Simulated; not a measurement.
# LuHg: equation of state

An exercise on one series of results from a longer session: the logs are not shown, and one member is left open.

Computed with an electronic-structure code (DFT PBE, scalar-relativistic, unless a step's input says otherwise).

### The system as given

The structure is cubic, space group Pm-3m (No. 221). Conventional cell: a = 3.607 Å, b = 3.607 Å, c = 3.607 Å, α = 90.00°, β = 90.00°, γ = 90.00°. Lu (site symmetry m-3m) is surrounded by 8 Hg at 3.12 Å. Hg (site symmetry m-3m) has 8 Lu at 3.12 Å as nearest neighbours.

As a file:

```cif
data_structure
_symmetry_space_group_name_H-M 'Pm-3m'
_symmetry_Int_Tables_number 221
_cell_length_a 3.6070
_cell_length_b 3.6070
_cell_length_c 3.6070
_cell_angle_alpha 90.000
_cell_angle_beta 90.000
_cell_angle_gamma 90.000
_cell_volume 46.93
loop_
_atom_site_label
_atom_site_type_symbol
_atom_site_symmetry_multiplicity
_atom_site_Wyckoff_symbol
_atom_site_fract_x
_atom_site_fract_y
_atom_site_fract_z
_atom_site_occupancy
Lu1 Lu 1 b 0.50000 0.50000 0.50000 1
Hg1 Hg 1 a 0.00000 0.00000 0.00000 1
```

The file gives the conventional cell by its symmetry; the runs use the cell typed in the input.

Structure: COD 1523433, as refined from experiment and not relaxed.

Atoms are numbered in the order of the input: Lu1, Hg2.

Set-up of the first run:

Input file input.yaml:

```yaml
crystal:
  lattice:
    - [3.5339934666, 0.0, 0.0]
    - [0.0, 3.5339934666, 0.0]
    - [0.0, 0.0, 3.5339934666]
  atoms:
    - { symbol: Lu, position: [0.5, 0.5, 0.5] }
    - { symbol: Hg, position: [0.0, 0.0, 0.0] }
kpoints:
  mp_grid: { grid: [10, 10, 10] }
scf:
  occupations: { method: fermi_dirac, width: 0.05 }
hamiltonian:
  xc: pbe
  pseudopotentials: { kind: all_electron, lapw: { basis_error: 0.00025 } }
output:
  forces: true
  stress: true
  eigenvalues: true
```

Started as:

```console
$ dft run input.yaml --threads 1 --pin off --max-ram 2048MiB --backend cpu --events-out ev --progress --plain --runs-dir out
```

Steps of the session up to this table: Volume × 0.9405, LAPW; Volume × 0.9405, PAW; Volume × 0.9405, crystal datasets; Volume × 0.98, LAPW; Volume × 0.98, PAW; Volume × 1.02, LAPW; Volume × 1.02, PAW; Volume × 1.06, LAPW; Volume × 1.06, PAW; Volume × 1.06, crystal datasets.

One table of the session follows, with a row left open; its other results are not shown here.

It belongs to the step «The equation of state». 

```
          method  volume (Å³/atom)  pressure (GPa)
            LAPW            22.068            9.04
            LAPW            22.995            4.85
            LAPW            23.464            3.05
            LAPW            23.934            1.44
            LAPW            24.872           -1.30
             PAW            22.068               ?
             PAW            22.995            4.85
             PAW            23.464            3.05
             PAW            23.934            1.44
             PAW            24.872           -1.30
crystal datasets            22.068            9.04
crystal datasets            23.464            3.05
crystal datasets            24.872           -1.30
```

**Question.** Estimate the row for PAW, 22.068.

As computed: pressure (GPa): 9.03. In the column «pressure (GPa)» it lies between PAW, 22.995 (4.85) and LAPW, 22.068 (9.04).

Caveats from the session: Warnings in the runs' records: gradients without spin orbit, crystal datasets made.

Cost: 13 timed runs behind this (inputs of 2 atoms) took 6 to 53 s of wall time each (median 17 s), on one thread (processor not recorded). The program was a development build.
